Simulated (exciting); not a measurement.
# HgSe (F-43m) in exciting: reference runs

Aim: a first look at HgSe with PBE, on the cell as given, and energy against volume gives the equilibrium volume and stiffness.

All numbers are computed with exciting sodium; they aren't measurements. Logs are shortened: lines on timing, memory, paths and dates and some standing lists are left out, and cuts for length are marked.

## 1. The structure

The structure is cubic, space group F-43m (No. 216). The conventional cell has a = 6.078 Å, b = 6.078 Å, c = 6.078 Å, α = 90.00°, β = 90.00°, γ = 90.00°. Hg (site symmetry -43m) has 4 Se at 2.63 Å as nearest neighbours. Se (site symmetry -43m) is surrounded by 4 Hg at 2.63 Å.

## 2. Single point, PBE

input.xml

```xml
<input>
  <title>HgSe</title>
  <structure speciespath="./" tshift="false">
    <crystal scale="1">
      <basevect>0.000000000000 5.742877692738 5.742877692738</basevect>
      <basevect>5.742877692738 0.000000000000 5.742877692738</basevect>
      <basevect>5.742877692738 5.742877692738 0.000000000000</basevect>
    </crystal>
    <species speciesfile="Hg.xml" rmt="2.29">
      <atom coord="0.000000000000 0.000000000000 0.000000000000"/>
    </species>
    <species speciesfile="Se.xml" rmt="2">
      <atom coord="0.750000000000 0.750000000000 0.750000000000"/>
    </species>
  </structure>
  <groundstate do="fromscratch" ngridk="8 8 8" rgkmax="7.5" gmaxvr="14" lmaxapw="10" lmaxmat="10" lmaxvr="8" xctype="GGA_PBE" stype="Fermi Dirac" swidth="0.00183747" nempty="10" ValenceRelativity="iora*" epsengy="1e-06" epspot="1e-06" maxscl="80" tforce="true" outputlevel="normal"/>
</input>
```

Potentials or basis: all-electron LAPW+lo, shipped species files, valence relativity iora*.

Run with:

```console
$ OMP_NUM_THREADS=1 exciting_smp
```

INFO.OUT:

```text
================================================================================
EXCITING SODIUM started
[... 10 lines left out ...]

 Lattice vectors (cartesian) :
      0.0000000000      5.7428776927      5.7428776927
      5.7428776927      0.0000000000      5.7428776927
      5.7428776927      5.7428776927      0.0000000000

 Reciprocal lattice vectors (cartesian) :
     -0.5470415394      0.5470415394      0.5470415394
      0.5470415394     -0.5470415394      0.5470415394
      0.5470415394      0.5470415394     -0.5470415394

 Unit cell volume                           :     378.8076116648
 Brillouin zone volume                      :       0.6548184509

 Species :    1 (Hg)
     parameters loaded from                 :    Hg.xml
     name                                   :    mercury
     nuclear charge                         :     -80.00000000
     electronic charge                      :      80.00000000
     atomic mass                            :  365653.20120000
     muffin-tin radius                      :       2.29000000
     # of radial points in muffin-tin       :     450

     atomic positions (lattice) :
       1 :   0.00000000  0.00000000  0.00000000

 Species :    2 (Se)
     parameters loaded from                 :    Se.xml
     name                                   :    selenium
     nuclear charge                         :     -34.00000000
     electronic charge                      :      34.00000000
     atomic mass                            :  143935.27480000
     muffin-tin radius                      :       2.00000000
     # of radial points in muffin-tin       :     350

     atomic positions (lattice) :
       1 :   0.75000000  0.75000000  0.75000000

 Total number of atoms per unit cell        :       2

 Spin treatment                             :    spin-unpolarised

 Number of Bravais lattice symmetries       :      48
 Number of crystal symmetries               :      24

 k-point grid                               :       8    8    8
 Total number of k-points                   :      43
 k-point set is reduced with crystal symmetries

 R^MT_min * |G+k|_max (rgkmax)              :       7.50000000
 Species with R^MT_min                      :       2 (Se)
 Maximum |G+k| for APW functions            :       3.75000000
 Maximum |G| for potential and density      :      14.00000000

 G-vector grid sizes                        :      40    40    40
 Total number of G-vectors                  :   17477

 Maximum angular momentum used for
     APW functions                          :      10
     computing H and O matrix elements      :      10
     potential and density                  :       8
     inner part of muffin-tin               :       2

 Total nuclear charge                       :    -114.00000000
 Total electronic charge                    :     114.00000000
 Total core charge                          :      80.00000000
 Total valence charge                       :      34.00000000

 Number of empty states                     :      10
 Total number of valence states             :      28

 Maximum Hamiltonian size                   :     372
 Maximum number of plane-waves              :     346
 Total number of local-orbitals             :      26

 Exchange-correlation type                  :      20
[... 23 lines left out ...]
+ SCF iteration number :    1                                                  +
++++++++++++++++++++++++++++++++++++++++++++++++++++++++++++++++++++++++++++++++
 Total energy                               :    -22081.62255088
 _______________________________________________________________
 Fermi energy                               :         0.16754260
 Kinetic energy                             :     25186.36528631
 Coulomb energy                             :    -46806.28728679
 Exchange energy                            :      -455.11587794
 Correlation energy                         :        -6.58467246

 DOS at Fermi energy (states/Ha/cell)       :         1.74843922

 Electron charges :
     core                                   :        80.00000000
     core leakage                           :         0.00208705
     valence                                :        34.00000000
     interstitial                           :         5.19621739
     charge in muffin-tin spheres :
                  atom     1    Hg          :        77.43350625
                  atom     2    Se          :        31.37027636
     total charge in muffin-tins            :       108.80378261
     total charge                           :       114.00000000

++++++++++++++++++++++++++++++++++++++++++++++++++++++++++++++++++++++++++++++++
+ SCF iteration number :    2                                                  +
++++++++++++++++++++++++++++++++++++++++++++++++++++++++++++++++++++++++++++++++
 Total energy                               :    -22089.34084220
 _______________________________________________________________
 Fermi energy                               :         0.16873127
 Kinetic energy                             :     25180.73503348
 Coulomb energy                             :    -46808.28675654
 Exchange energy                            :      -455.20235085
 Correlation energy                         :        -6.58676829

 DOS at Fermi energy (states/Ha/cell)       :         1.73485693

 Electron charges :
     core                                   :        80.00000000
     core leakage                           :         0.00206279
     valence                                :        34.00000000
     interstitial                           :         5.17905595
     charge in muffin-tin spheres :
                  atom     1    Hg          :        77.54915981
                  atom     2    Se          :        31.27178424
     total charge in muffin-tins            :       108.82094405
     total charge                           :       114.00000000
[... 354 lines left out ...]
++++++++++++++++++++++++++++++++++++++++++++++++++++++++++++++++++++++++++++++++
+ SCF iteration number :   15                                                  +
++++++++++++++++++++++++++++++++++++++++++++++++++++++++++++++++++++++++++++++++
 Total energy                               :    -22092.08079299
 _______________________________________________________________
 Fermi energy                               :         0.16393684
 Kinetic energy                             :     25177.71729618
 Coulomb energy                             :    -46807.99441420
 Exchange energy                            :      -455.21600485
 Correlation energy                         :        -6.58767013

 DOS at Fermi energy (states/Ha/cell)       :         1.72338040

 Electron charges :
     core                                   :        80.00000000
     core leakage                           :         0.00204849
     valence                                :        34.00000000
     interstitial                           :         5.18023129
     charge in muffin-tin spheres :
                  atom     1    Hg          :        77.60535528
                  atom     2    Se          :        31.21441343
     total charge in muffin-tins            :       108.81976871
     total charge                           :       114.00000000

 RMS change in effective potential (target) :  0.363029E-10  ( 0.100000E-05)
 Absolute change in total energy   (target) :  0.164073E-08  ( 0.100000E-05)
 Charge distance                   (target) :  0.463113E-10  ( 0.100000E-04)
 Abs. change in max-nonIBS-force   (target) :   0.00000      ( 0.500000E-04)

++++++++++++++++++++++++++++++++++++++++++++++++++++++++++++++++++++++++++++++++
| Convergency criteria checked for the last 2 iterations                       +
| Convergence targets achieved. Performing final SCF iteration                 +
++++++++++++++++++++++++++++++++++++++++++++++++++++++++++++++++++++++++++++++++
 Total energy                               :    -22092.08079300
 _______________________________________________________________
 Fermi energy                               :         0.16393684
 Kinetic energy                             :     25177.71729618
 Coulomb energy                             :    -46807.99441420
 Exchange energy                            :      -455.21600485
 Correlation energy                         :        -6.58767013

 DOS at Fermi energy (states/Ha/cell)       :         1.72338040

 Electron charges :
     core                                   :        80.00000000
     core leakage                           :         0.00204849
     valence                                :        34.00000000
     interstitial                           :         5.18023129
     charge in muffin-tin spheres :
                  atom     1    Hg          :        77.60535528
                  atom     2    Se          :        31.21441343
     total charge in muffin-tins            :       108.81976871
     total charge                           :       114.00000000

++++++++++++++++++++++++++++++++++++++++++++++++++++++++++++++++++++++++++++++++
+ Self-consistent loop stopped                                                 +
++++++++++++++++++++++++++++++++++++++++++++++++++++++++++++++++++++++++++++++++
 STATE.OUT is written

--------------------------------------------------------------------------------
- Writing atomic positions and forces                                          -
--------------------------------------------------------------------------------

 Atomic positions (lattice) :
 atom     1  Hg  :     0.00000000    0.00000000    0.00000000
 atom     2  Se  :     0.75000000    0.75000000    0.75000000

 Total atomic forces including IBS (cartesian) :
 atom     1  Hg  :     0.00000000   -0.00000000    0.00000000
 atom     2  Se  :     0.00000000    0.00000000   -0.00000000

 Atomic force components including IBS (cartesian) :
 atom     1  Hg  :     0.00000000    0.00000000   -0.00000000   HF force
                 :    -0.00000000   -0.00000000    0.00000000   core correction
                 :     0.00000000    0.00000000    0.00000000   IBS correction
 atom     2  Se  :    -0.00000000   -0.00000000    0.00000000   HF force
                 :     0.00000000    0.00000000   -0.00000000   core correction
                 :    -0.00000000   -0.00000000   -0.00000000   IBS correction

********************************************************************************
* Groundstate module stopped                                                   *
********************************************************************************

================================================================================
| EXCITING SODIUM stopped                                                      =
================================================================================
```

Wall time 2 min (1 thread of Arm Neoverse V2, shared host); peak memory 0.15 GiB.

Results:

```
Free energy                                       : -601156.1440 eV
Band gap on the k mesh                            : none (metal or under the smearing width)
All electrons inside the program's atomic spheres : Hg 77.61; Se 31.21 (radii Hg 2.29, Se 2.0 bohr)
```

Caveat: rgkmax is low for these elements, so energy differences scatter by about 1 meV per atom. Spin-orbit coupling is left out, which matters for the levels of Hg.

## 3. Equation of state, PBE, 26.38 Å³/atom (volume scaled by 0.94)

input.xml

```xml
<input>
  <title>HgSe</title>
  <structure speciespath="./" tshift="false">
    <crystal scale="1">
      <basevect>0.000000000000 5.625643211884 5.625643211884</basevect>
      <basevect>5.625643211884 0.000000000000 5.625643211884</basevect>
      <basevect>5.625643211884 5.625643211884 0.000000000000</basevect>
    </crystal>
    <species speciesfile="Hg.xml" rmt="2.29">
      <atom coord="0.000000000000 0.000000000000 0.000000000000"/>
    </species>
    <species speciesfile="Se.xml" rmt="2">
      <atom coord="0.750000000000 0.750000000000 0.750000000000"/>
    </species>
  </structure>
  <groundstate do="fromscratch" ngridk="8 8 8" rgkmax="7.5" gmaxvr="14" lmaxapw="10" lmaxmat="10" lmaxvr="8" xctype="GGA_PBE" stype="Fermi Dirac" swidth="0.00183747" nempty="10" ValenceRelativity="iora*" epsengy="1e-06" epspot="1e-06" maxscl="80" outputlevel="normal"/>
</input>
```

Potentials or basis: all-electron LAPW+lo, shipped species files, valence relativity iora*.

Run with:

```console
$ OMP_NUM_THREADS=1 exciting_smp
```

Wall time 1.8 min (1 thread of Arm Neoverse V2, shared host); peak memory 0.15 GiB.

The run converged. Its results:

* Free energy: -601155.9980 eV
* Band gap on the k mesh: none (metal or under the smearing width)
* All electrons inside the program's atomic spheres: Hg 77.64; Se 31.24 (radii Hg 2.29, Se 2.0 bohr)

Caveat: rgkmax is low for these elements, so energy differences scatter by about 1 meV per atom.

## 4. Equation of state, PBE, 26.94 Å³/atom (volume scaled by 0.96)

Changes to input.xml since step 3:

```diff
@@ -4,5 +4,5 @@
     <crystal scale="1">
-      <basevect>0.000000000000 5.625643211884 5.625643211884</basevect>
-      <basevect>5.625643211884 0.000000000000 5.625643211884</basevect>
-      <basevect>5.625643211884 5.625643211884 0.000000000000</basevect>
+      <basevect>0.000000000000 5.665261722976 5.665261722976</basevect>
+      <basevect>5.665261722976 0.000000000000 5.665261722976</basevect>
+      <basevect>5.665261722976 5.665261722976 0.000000000000</basevect>
     </crystal>
```

Run with:

```console
$ OMP_NUM_THREADS=1 exciting_smp
```

Wall time 1.7 min (1 thread of Arm Neoverse V2, shared host); peak memory 0.15 GiB.

The run converged. Its results:

```yaml
Free_energy: -601156.0587 eV
Band_gap_on_the_k_mesh: none (metal or under the smearing width)
All_electrons_inside_the_program's_atomic_spheres: Hg 77.63; Se 31.23 (radii Hg 2.29, Se 2.0 bohr)
```

Caveat: rgkmax is low for these elements, so energy differences scatter by about 1 meV per atom.

## 5. Equation of state, PBE, 27.51 Å³/atom (volume scaled by 0.98)

Changes to input.xml since step 4:

```diff
@@ -4,5 +4,5 @@
     <crystal scale="1">
-      <basevect>0.000000000000 5.665261722976 5.665261722976</basevect>
-      <basevect>5.665261722976 0.000000000000 5.665261722976</basevect>
-      <basevect>5.665261722976 5.665261722976 0.000000000000</basevect>
+      <basevect>0.000000000000 5.704333728108 5.704333728108</basevect>
+      <basevect>5.704333728108 0.000000000000 5.704333728108</basevect>
+      <basevect>5.704333728108 5.704333728108 0.000000000000</basevect>
     </crystal>
```

Run with:

```console
$ OMP_NUM_THREADS=1 exciting_smp
```

It took 1.9 min on 1 thread of Arm Neoverse V2, shared host; peak memory 0.15 GiB.

It converged, with:

| Quantity | Value |
| --- | --- |
| Free energy | -601156.1070 eV |
| Band gap on the k mesh | none (metal or under the smearing width) |
| All electrons inside the program's atomic spheres | Hg 77.61; Se 31.22 (radii Hg 2.29, Se 2.0 bohr) |

Caveat: rgkmax is low for these elements, so energy differences scatter by about 1 meV per atom.

## 6. Equation of state, PBE, 28.07 Å³/atom

Changes to input.xml since step 5:

```diff
@@ -4,5 +4,5 @@
     <crystal scale="1">
-      <basevect>0.000000000000 5.704333728108 5.704333728108</basevect>
-      <basevect>5.704333728108 0.000000000000 5.704333728108</basevect>
-      <basevect>5.704333728108 5.704333728108 0.000000000000</basevect>
+      <basevect>0.000000000000 5.742877692738 5.742877692738</basevect>
+      <basevect>5.742877692738 0.000000000000 5.742877692738</basevect>
+      <basevect>5.742877692738 5.742877692738 0.000000000000</basevect>
     </crystal>
```

Potentials or basis: all-electron LAPW+lo, shipped species files, valence relativity iora*.

Run with:

```console
$ OMP_NUM_THREADS=1 exciting_smp
```

Wall time 1.9 min (1 thread of Arm Neoverse V2, shared host); peak memory 0.15 GiB.

Results (log left out):

```
Free energy                                       : -601156.1440 eV
Band gap on the k mesh                            : none (metal or under the smearing width)
All electrons inside the program's atomic spheres : Hg 77.61; Se 31.21 (radii Hg 2.29, Se 2.0 bohr)
```

Caveat: rgkmax is low for these elements, so energy differences scatter by about 1 meV per atom.

## 7. Equation of state, PBE, 28.63 Å³/atom (volume scaled by 1.02)

Changes to input.xml since step 6:

```diff
@@ -4,5 +4,5 @@
     <crystal scale="1">
-      <basevect>0.000000000000 5.742877692738 5.742877692738</basevect>
-      <basevect>5.742877692738 0.000000000000 5.742877692738</basevect>
-      <basevect>5.742877692738 5.742877692738 0.000000000000</basevect>
+      <basevect>0.000000000000 5.780911103824 5.780911103824</basevect>
+      <basevect>5.780911103824 0.000000000000 5.780911103824</basevect>
+      <basevect>5.780911103824 5.780911103824 0.000000000000</basevect>
     </crystal>
```

Run with:

```console
$ OMP_NUM_THREADS=1 exciting_smp
```

Run time: 2.1 min. Hardware: 1 thread of Arm Neoverse V2, shared host; peak memory 0.15 GiB.

The run converged. Its results:

| Item | Value |
| --- | --- |
| Free energy | -601156.1728 eV |
| Band gap on the k mesh | none (metal or under the smearing width) |
| All electrons inside the program's atomic spheres | Hg 77.60; Se 31.21 (radii Hg 2.29, Se 2.0 bohr) |

Caveat: rgkmax is low for these elements, so energy differences scatter by about 1 meV per atom.

## 8. Equation of state, PBE, 29.19 Å³/atom (volume scaled by 1.04)

Changes to input.xml since step 7:

```diff
@@ -4,5 +4,5 @@
     <crystal scale="1">
-      <basevect>0.000000000000 5.780911103824 5.780911103824</basevect>
-      <basevect>5.780911103824 0.000000000000 5.780911103824</basevect>
-      <basevect>5.780911103824 5.780911103824 0.000000000000</basevect>
+      <basevect>0.000000000000 5.818450539368 5.818450539368</basevect>
+      <basevect>5.818450539368 0.000000000000 5.818450539368</basevect>
+      <basevect>5.818450539368 5.818450539368 0.000000000000</basevect>
     </crystal>
```

Run with:

```console
$ OMP_NUM_THREADS=1 exciting_smp
```

It took 2.3 min on 1 thread of Arm Neoverse V2, shared host; peak memory 0.15 GiB.

The run converged. Its results:

```yaml
Free_energy: -601156.1932 eV
Band_gap_on_the_k_mesh: none (metal or under the smearing width)
All_electrons_inside_the_program's_atomic_spheres: Hg 77.59; Se 31.20 (radii Hg 2.29, Se 2.0 bohr)
```

Caveat: rgkmax is low for these elements, so energy differences scatter by about 1 meV per atom.

(Continued in part 2 of 2.)
